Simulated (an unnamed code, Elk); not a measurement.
**LuTe: Kohn–Sham core eigenvalues**

```yaml
crystal:
  lattice:
    - [0.00000, 2.98050, 2.98050]
    - [2.98050, 0.00000, 2.98050]
    - [2.98050, 2.98050, 0.00000]
  atoms:
    - { symbol: Lu, position: [0.00000, 0.00000, 0.00000] }
    - { symbol: Te, position: [0.50000, 0.50000, 0.50000] }
```

Atom numbers follow the list: Lu1, Te2.

The cell is COD entry 1538178, as deposited and not checked against the literature; nothing was relaxed.

Computed with DFT, PBE, all-electron APW+lo, Dirac cores, scalar-relativistic bands (Elk 11.2.3 with local patches).

Settings: a Γ-centred 8×8×8 k mesh, Fermi–Dirac smearing of 0.0272 eV, R·Kmax = 8 on the mean sphere radius, lmax = 10, no spin polarisation; the unnamed code's LAPW agrees with Elk's plain run of this crystal in finding no gap (where the two part, Elk's levels and gaps are left out).

Levels are Kohn–Sham eigenvalues in eV below the Fermi level. Cores are solved by the Dirac equation on point nuclei, without Breit or QED terms; the bands are scalar-relativistic. These are initial-state values: measured binding energies are usually larger (except deep s levels of the heaviest atoms), while splittings and shifts carry over better.

Lu1 (sphere radius 2.69 bohr, 69.08 e inside): 1s 63162.1, 2s 10742.3, 2p1/2 10251.9, 2p3/2 9134.3, 3s 2431.9, 3p1/2 2215.2, 3p3/2 1976.82, 3d3/2 1609.54, 3d5/2 1557.50, 4s 481.49, 4p1/2 393.29, 4p3/2 339.05, 4d3/2 194.18, 4d5/2 184.27
Te2 (sphere radius 2.50 bohr, 49.85 e inside): 1s 31603.4, 2s 4841.8, 2p1/2 4536.0, 2p3/2 4261.5, 3s 960.69, 3p1/2 835.00, 3p3/2 783.84, 3d3/2 562.23, 3d5/2 551.53, 4s 160.66, 4p1/2 117.48, 4p3/2 107.77

(1) What are the spin–orbit splittings of the core shells of Te2?

Shifts from these values (positive: deeper below the Fermi level) under changes of the run:

| change | Lu1 1s (eV) | Lu1 4d5/2 (eV) | Te2 1s (eV) | Te2 4p3/2 (eV) |
| --- | --- | --- | --- | --- |
| volume scaled by 1.05 | +0.13 | +0.13 | +0.01 | -0.02 |
| functional revPBE | +1.71 | +0.06 | ? | +0.08 |
| functional PBEsol | ? | -0.22 | -16.02 | -0.22 |
| volume scaled by 0.95 | -0.15 | -0.13 | -0.02 | +0.01 |

(2) What belongs in the row "functional revPBE", column "Te2 1s (eV)"?

(3) What belongs in the row "functional PBEsol", column "Lu1 1s (eV)"?

Results:

(1) 2p 274.5 eV, 3p 51.2 eV, 3d 10.7 eV, 4p 9.7 eV.

(2) +1.22.

(3) -24.19.

Wall time of the runs with 2 atoms in the input: unnamed code, 24 s on one thread of Intel Xeon 6975P-C (Granite Rapids). Some hosts were shared with other jobs. The unnamed code was a development build.
